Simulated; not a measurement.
Crystal: CuO.

```
Cu O
1.0
     1.99097   -2.15355    0.00000
     1.99097    2.15355    0.00000
     0.00000    0.00000    5.15593
Cu O
2 2
Direct
  0.50000 0.00000 0.00000
  0.00000 0.50000 0.50000
  0.50000 0.50000 0.25000
  0.50000 0.50000 0.75000
```

Measurements of this composition are mostly on another form, of space group No. 15.

```yaml
Program: an electronic-structure code
Task: relaxation of cell and atoms
Functional: BLYP
Dispersion: D3(BJ)
Potentials_or_basis: built-in PAW
Cutoff: "420 eV (not typed: the program's choice for these potentials)"
k_mesh: 9 × 9 × 5
Occupations: fermi-dirac, width 0.05 eV
Spin: no spin polarisation
```

At the start: volume 11.05 Å³/atom.

Problem. How do energy, volume and symmetry change on relaxing?

Solution. It ends after 10 steps and the volume is 10.98 Å³/atom (-0.7 %); space group P4_2/mmc (No. 131, to 0.05 Å).

Step by step:
| step | energy change (eV) | largest force (eV/Å) | volume (Å³) |
| --- | --- | --- | --- |
| 1 | 0.0000 | 0.0000 | 44.21 |
| 2 | -0.0042 | 0.0000 | 44.03 |
| 3 | -0.0076 | 0.0000 | 43.84 |
| 4 | -0.0077 | 0.0000 | 43.90 |
| 5 | -0.0075 | 0.0000 | 43.90 |
| 6 | -0.0081 | 0.0000 | 43.90 |
| 7 | -0.0081 | 0.0000 | 43.90 |
| 8 | -0.0083 | 0.0000 | 43.90 |
| 9 | -0.0084 | 0.0000 | 43.91 |
| 10 | -0.0084 | 0.0000 | 43.91 |

Final structure:
```
CELL_PARAMETERS angstrom
2.05446 -2.06365 0.00000
2.05446 2.06365 0.00000
0.00000 0.00000 5.17785
ATOMIC_POSITIONS crystal
Cu 0.50000 0.00000 0.00000
Cu 0.00000 0.50000 0.50000
O 0.50000 0.50000 0.25000
O 0.50000 0.50000 0.75000
```

Caveat: the plane-wave basis is chosen anew once the cell has moved, so the energies of steps on either side of that aren't comparable; the pressure holds a Pulay correction of +0.8 GPa for the finite cutoff; the run has no spin polarisation; pairwise dispersion overbinds metals, which lowers pressure and volume; the PAW data sets come from PBE, with cores solved anew for the run's functional, which leaves a small shift of forces and pressure.

Timing: the BLYP+D3(BJ) cell relaxation behind this (4 atoms in its input) took 25 s (wall time) on 2 threads of Arm Neoverse V2, with a peak memory of 0.38 GiB. Launch command: `dft run input.yaml --threads 2 --pin off --max-ram 5632MiB --backend cpu --events-out ev --progress --plain --runs-dir out`. The host was shared with other jobs. The program was a development build.
